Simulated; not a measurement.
# ZrO2: moving O off its site

ZrO2, P4_2/nmc, a = 3.621 Å, c = 5.282 Å. This isn't the usual stable structure of the compound. The program: PBE, PAW, 420 eV, Γ-centred 6×6×4 mesh on 6 atoms, Gaussian smearing 0.05 eV; no spin polarisation.

```xyz
6
Lattice="3.6211 0.0000 0.0000 0.0000 3.6211 0.0000 0.0000 0.0000 5.2825" Properties=species:S:1:pos:R:3 pbc="T T T"
Zr    0.0000    0.0000    0.0000
Zr    1.8105    1.8105    2.6412
O     0.0000    1.8105    1.0184
O     0.0000    1.8105    3.6596
O     1.8105    0.0000    1.6228
O     1.8105    0.0000    4.2641
```

Atom 3 (O) moves by x along the unit vector (0.000, 0.000, 1.000), with its periodic images; all else is held. y is the free energy of the cell over the start, F the force along the path summed over the moved atoms.

```
  x (Å) y (meV) F (eV/Å)
-0.2000        ?         ?
-0.1333    111.8      1.69
-0.0667     27.7      0.84
 0.0000      0.0      0.00
 0.0333      6.8     -0.41
 0.0667     27.3     -0.82
 0.1000     61.2     -1.22
 0.1333    108.3     -1.61
 0.1667    168.8     -2.01
 0.2000    242.3     -2.40
```

Fit y = c2 x² + c3 x³ + c4 x⁴ to the energies of the other rows, give the force constant, and predict energy and force of the missing row.

Least squares on the rows shown. y = 6183.8 x² − 738.49 x³ + 529.99 x⁴. The force constant is 2 c2 = 12.4 eV/Å² (for all images moving together, not for a lone atom). The force −dy/dx at the missing row is 2.58 eV/Å (computed 2.57). At x = -0.2000 the fit asked for gives 254.1 meV. The run gave 253.7 meV, so the fit is 0.4 meV too high, a small miss on the scale of the series. The form still works here, 20 % of the fitted range beyond its end.

Timing: 10 of the runs behind this (PBE single point; inputs of 6 atoms) took 1.1 to 13 s of wall time each (median 8.2 s), on 1 to 2 threads of Arm Neoverse V1 or Intel Xeon Platinum 8488C (Sapphire Rapids). Launch command of the longest: `dft run input.yaml --threads 1 --pin off --max-ram 2560MiB --backend cpu --events-out ev --progress --plain --runs-dir out`. The hosts were shared, so the times are rough. The program was a development build.
